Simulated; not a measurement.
A crystal relaxed with r2SCAN+rVV10 has space group P6_3mc (No. 186) and a = 7.485 Å, c = 8.936 Å.

| atom | site | x | y | z |
| --- | --- | --- | --- | --- |
| Hg | 6c | 0.4962 | 0.9925 | 0.2465 |
| As | 2a | 0.0000 | 0.0000 | 0.2250 |
| Xx | 2b | 0.3333 | 0.6667 | 0.1051 |
| Xx | 6c | 0.7037 | 0.8519 | 0.8632 |
| Cl | 2b | 0.6667 | 0.3333 | 0.0282 |

With r2SCAN the valence top lies at K and the conduction bottom at Γ–A (0.54 of the way from Γ), 1.69 eV higher; the smallest vertical gap, at Γ, is 2.14 eV. HSE06 gives an indirect gap of 2.26 eV, from K to Γ–A (0.54 of the way from Γ); the least direct gap is 2.73 eV at Γ. The PBE0 gap is indirect, 2.92 eV (K to Γ–A (0.54 of the way from Γ)), below the direct gap of 3.41 eV at Γ. Meshes: r2SCAN 6×6×4, HSE06 3×3×2, PBE0 3×3×2. r2SCAN's ε∞ is 7.8 along x and y, 5.2 along z.

Q: Which element is Xx?
A. S
B. Te
C. Se
D. O

A: A. Xx is S: Hg3AsS4Cl (P6_3mc) from a database structure. Hg is surrounded by 3 S at 2.46–2.54 Å and 2 Cl at 2.95–3.29 Å; As is surrounded by 3 S at 2.28 Å; S is surrounded by 3 Hg at 2.46 Å; S is surrounded by 1 As at 2.28 Å and 2 Hg at 2.54 Å; Cl is surrounded by 6 Hg at 2.95–3.29 Å.

The values are computed, spin-unpolarised, and not measurements.

Spin-orbit coupling is left out; in compounds of Pb, Bi, Tl or Hg it can lower a gap by up to about 1 eV, split its edges or invert the bands.

Where an edge lies off the special points, it is a point of the mesh or the k point where a search put PBE's edge or least direct gap, reused for the other functionals, whose own edges may lie a little apart.

The meshes of the hybrids are coarse, so their gaps aren't converged to the digits shown.

For a response run the program warns that the ground state's bands aren't all converged, so ε∞ carries an extra error.

Run times: 7 timed runs behind this (inputs of 18 atoms) needed 10 s to 3.4 min of wall time each (median 36 s), on one NVIDIA H100 GPU, with 4 threads of AMD EPYC 7R13 (Zen 3). Among them: r2SCAN single point, 10 s; PBE band structure, 13 s; r2SCAN+rVV10 relaxation, 34 s; PBE0 single point, 75 s; HSE06 single point, 84 s. The times give a sense of scale, and aren't a controlled comparison. The hosts were shared, so the times are rough. The program was a development build.
